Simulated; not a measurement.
**CsH: how the free axis answers a strain**

CsH, Fm-3m, a = 6.433 Å. The program: PBE, PAW, 420 eV, Γ-centred 6×6×4 mesh on 4 atoms, Gaussian smearing 0.02 eV; no spin polarisation. Series: biaxial strain in the a-b plane, c and atoms relaxed; x is the strain in per cent. The axes a, b, c are those of the computed cell (4.549, 4.549, 6.433 Å), along [1 1 0], [-1 1 0], [0 0 1] of the cell named above. y is the change of c in per cent of 6.433 Å.

```
x (%) y (%)
 -6.0      ?
 -4.0   1.25
 -2.0   0.67
  0.0   0.00
  2.0  -0.57
  4.0  -1.21
  6.0  -1.85
```

Problem. Fit y = c1 x + c2 x² to the other rows, say what c1 measures, and predict the missing y.

Solution. Least squares on the rows shown. y = −0.3105 x + 0.0008173 x². With no stress along c, c1 = −2C12/C11 = -0.310. At x = -6.0 the fit asked for gives 1.89 %. The run gave 1.80 %, so the fit is 0.09 % too high, 2.5 % of the span of the series, against an rms of 0.03 % on the fitted rows. The row lies outside the fitted range. With a term in x³ added, a fit to the same known rows predicts 1.96 %, further off still.

Run times: 14 of the runs behind this (inputs of 4 atoms) took 3.4 to 18 s of wall time each (median 9.2 s), on one thread (processor not recorded). Of these: PBE single point, 3.4 s; PBE cell relaxation (6 runs), 13 to 18 s each. The times give a sense of scale, and aren't a controlled comparison. The program was a development build.
